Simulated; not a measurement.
A vibration from a frozen displacement in TiB

These are results of DFT PBE, scalar-relativistic, plane waves, PAW, not measurements. Cutoff 420 eV, Γ-centred 20×20×20 k-points, Gaussian smearing of 0.15 eV. No spin polarisation. Energies are free energies at this smearing, counted from the undisturbed cell; pressure is positive in compression.

Zero of the scan (as given, not relaxed at this level; it stands at 119.9 GPa, and it needn't be the usual structure):

```xyz
2
Lattice="0.0000 2.1010 2.1010 2.1010 0.0000 2.1010 2.1010 2.1010 0.0000" Properties=species:S:1:pos:R:3 pbc="T T T"
Ti    3.1515    3.1515    3.1515
B     0.0000    0.0000    0.0000
```

Every Ti atom is moved by x along the Cartesian unit vector (0.577, -0.577, -0.577); the cell and all other atoms stay fixed. The cell's volume is 18.55 Å³; the moved atoms weigh 47.867 u together and the others 10.810 u.

| x (Å) | ΔE (meV/cell) | total force on the moved atoms along the move (eV/Å) | pressure (GPa) |
| --- | --- | --- | --- |
| -0.2000 | 300.38 | 2.3665 | 121.1819 |
| -0.1500 | 187.46 | 2.1167 | 120.7457 |
| -0.1000 | 92.03 | 1.6650 | 120.3584 |
| -0.0500 | 25.12 | 0.9648 | 120.0505 |
| 0.0000 | 0.00 | 0.0000 | 119.9353 |
| 0.0500 | 28.94 | -1.1958 | 120.0659 |
| 0.1000 | 123.33 | -2.6157 | 120.4875 |
| 0.1500 | 294.19 | -4.2593 | 121.1792 |
| 0.1750 | 412.01 | -5.1771 | 121.6138 |
| 0.2000 | 553.61 | -6.1626 | 122.1046 |

Problem. What frequency belongs to this motion?

Solution. The force constant is k = −dF/dx = 21.606 eV/Å², from the parabola through x = -0.0500, 0 and 0.0500. In every cell the moved atoms swing against the rest, so the mass is μ = m₁m₂/(m₁ + m₂) = 8.818 u, and ν̃ = 521.5 cm⁻¹ × √(|k|/μ) = 816 cm⁻¹, at this cell's pressure of 119.9 GPa. To first order in x, and within 1 %, the force on every atom lies along the move and, within each of the two groups, in proportion to the atom's mass, so this is itself a mode at the zone centre of this cell.

Problem. How far does the harmonic law reach?

Solution. At x = -0.200 Å, kx²/2 = 432.11 meV against the computed 300.38 meV (-30.5 %): the well softens in this direction at large amplitude.

In a metal these slopes depend on the k mesh and the smearing.

Timing: 9 of the runs behind this (PBE single point; inputs of 2 atoms) took 1.8 to 5.5 s of wall time each (median 5.3 s), on one thread (processor not recorded). The program was a development build.
